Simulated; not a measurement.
Crystal: Cu3Ge.

```
CELL_PARAMETERS angstrom
2.72837 0.00000 0.00000
-1.36419 2.36284 0.00000
0.00000 0.00000 8.26948
ATOMIC_POSITIONS crystal
Ge 0.00000 0.00000 0.00000
Cu 0.66667 0.33333 0.25769
Cu 0.66667 0.33333 0.74231
Cu 0.00000 0.00000 0.50000
```

The cell comes from a database or a generator and needn't be the stable form of this composition.

```yaml
Program: an electronic-structure code
Task: relaxation of cell and atoms
Functional: PBEsol
Potentials_or_basis: built-in PAW
Cutoff: "420 eV (not typed: the program's choice for these potentials)"
k_mesh: 11 × 11 × 4
Occupations: fermi-dirac, width 0.05 eV
Spin: no spin polarisation
```

At the start: volume 13.33 Å³/atom.

Problem. How do energy, volume and symmetry change on relaxing?

Solution. It ends after 6 steps and the volume is 12.73 Å³/atom (-4.5 %); space group P-6m2 (No. 187, to 0.05 Å).

Step by step:
```tsv
step	energy change (eV)	largest force (eV/Å)	volume (Å³)
1	0.0000	0.0336	53.31
2	-0.0410	0.0326	51.55
3	-0.0460	0.0032	50.84
4	-0.0464	0.0081	50.92
5	-0.0464	0.0009	50.91
6	-0.0450	0.0011	50.91
```

Final structure:
```
Ge Cu
1.0
     2.69618    0.00000    0.00000
    -1.34809    2.33496    0.00000
     0.00000    0.00000    8.08617
Ge Cu
1 3
Direct
  0.00000 0.00000 0.00000
  0.66667 0.33333 0.25694
  0.66667 0.33333 0.74306
  0.00000 0.00000 0.50000
```

Caveat: the plane-wave basis is chosen anew once the cell has moved, so the energies of steps on either side of that aren't comparable; the PAW data sets come from PBE, with cores solved anew for the run's functional, which leaves a small shift of forces and pressure.

The PBEsol cell relaxation behind this (4 atoms in its input) took 36 s of wall time on 2 threads of Arm Neoverse V2, with a peak memory of 0.38 GiB. Command: `dft run input.yaml --threads 2 --pin off --max-ram 5632MiB --backend cpu --events-out ev --progress --plain --runs-dir out`. The host was shared with other jobs. The program was a development build.
